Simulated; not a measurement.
# TiCo as a host for H

The calculation used DFT PBE, scalar-relativistic, plane waves, PAW.

Cutoff 420 eV; k points 12×12×12 on the computed 2-atom cell (Γ-centred); Gaussian smearing, width 0.10 eV; collinear spin from starting moments 0 0.6 μB for the host; each changed cell takes a mesh and smearing chosen by its own gap and starts from the host's moments or customary ones, or runs without spin. Cells and atoms are relaxed to the nearest stationary point that keeps the symmetry of their start (forces under 0.02 to 0.04 eV/Å, stress under 0.1 to 0.2 GPa); energies are at zero smearing, without zero-point or thermal terms.

Relaxed host (gap on the mesh 0 eV):

```
CELL_PARAMETERS angstrom
2.98473 0.00000 0.00000
0.00000 2.98473 0.00000
0.00000 0.00000 2.98473
ATOMIC_POSITIONS crystal
Ti 0.00000 0.00000 0.00000
Co 0.50000 0.50000 0.50000
```

Cases: (1) 3 H in a 1×1×1 repeat of the cell, at (0.000 0.500 0.500), (0.500 0.000 0.500), (0.500 0.500 0.000) in fractions of that repeat, 1.49 Å from the nearest atom of the relaxed host.

Task: Give the energy per H taken from half an H2 molecule (negative: uptake is favourable), the swelling and the final surroundings.

Result:
```
case formula energy per H (eV)  ΔV (%) principal strains (%) nearest host atoms of the first H  gap (eV)
   1   TiCoH3              -0.10   +27.9         +8.6 +8.6 +8.6                 2 (Co) from 1.62 Å         0
```

Each ion keeps what symmetry its start has, so a lower place off a symmetric site can be missed, above all for H.

Relaxed structure of case 1:

```
Ti Co H
1.0
     3.24019    0.00000    0.00000
     0.00000    3.24019    0.00000
     0.00000    0.00000    3.24019
Ti Co H
1 1 3
Direct
  0.00000 0.00000 0.00000
  0.50000 0.50000 0.50000
  0.00000 0.50000 0.50000
  0.50000 0.00000 0.50000
  0.50000 0.50000 0.00000
```

Spin polarisation was left out for TiCoH3 (a zero moment there is imposed), and a magnetic state may lie lower.

Cost: 2 runs of about 0.4 core-minutes in all, on Arm Neoverse V2 (shared hosts).